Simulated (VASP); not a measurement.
Write the native input for VASP 6.6.1 that does the following.

```
Task                   : core levels
Functional             : PBEsol
Potentials or basis    : VASP PAW PBE potentials, release 64 (Ti_sv, Al, C)
Cutoff                 : 520 eV
k mesh                 : 11 × 11 × 3
Occupations            : methfessel-paxton, width 0.1 eV
Spin                   : no spin polarisation
Further INCAR settings : ALGO = Fast; EDIFF = 1e-06
```

The structure of Ti2AlC lies in POSCAR:

```
Ti2AlC
1.0
    3.0574483750      0.0000000000      0.0000000000
   -1.5287241880      2.6478279640      0.0000000000
    0.0000000000      0.0000000000     13.6859801900
Ti Al C
4 2 2
Direct
    0.3333333300      0.6666666700      0.0840131100
    0.6666666700      0.3333333300      0.5840131100
    0.6666666700      0.3333333300      0.9159868900
    0.3333333300      0.6666666700      0.4159868900
    0.3333333300      0.6666666700      0.7500000000
    0.6666666700      0.3333333300      0.2500000000
    0.0000000000      0.0000000000      0.0000000000
    0.0000000000      0.0000000000      0.5000000000
```

The cell comes from a database or a generator and needn't be the stable form of this composition.

These files were run (other wordings do the same):

INCAR

```
ALGO     = Fast           # electronic algorithm
EDIFF    = 1E-6           # SCF threshold, eV
ENCUT    = 520            # plane-wave cutoff, eV
GGA      = PS             # functional
ICORELEVEL= 1            
ISIF     = 2              # what is computed and relaxed
ISMEAR   = 1              # smearing method
KPAR     = 4            
LASPH    = True           # aspherical terms in the spheres
LCHARG   = False          # write CHGCAR
LREAL    = False          # projectors in reciprocal space
LWAVE    = False          # write WAVECAR
NELM     = 60             # most SCF steps
PREC     = Accurate       # precision mode
SIGMA    = 0.1            # smearing width, eV
```

KPOINTS

```
k-points
0
Gamma
  11 11 3
```

Potentials or basis: VASP PAW PBE potentials, release 64 (Ti_sv, Al, C).

The run is started by

```sh
$ cat potpaw_PBE.64/Ti_sv/POTCAR potpaw_PBE.64/Al/POTCAR potpaw_PBE.64/C/POTCAR > POTCAR
$ mpirun -np 4 vasp_std > vasp.out
```

It gave:

The pressure is -3.1 GPa and the largest force is 0.311 eV/Å. The band gap on the k mesh is none (metal or under the smearing width).

Caveat: the PAW data sets were made with another functional, which shifts forces and pressure a little.

It took 3.4 min on 4 MPI ranks on Intel(R) Xeon(R) Platinum 8375C CPU @ 2.90GHz (Ice Lake) (shared host), peak memory 0.3 GiB a rank.
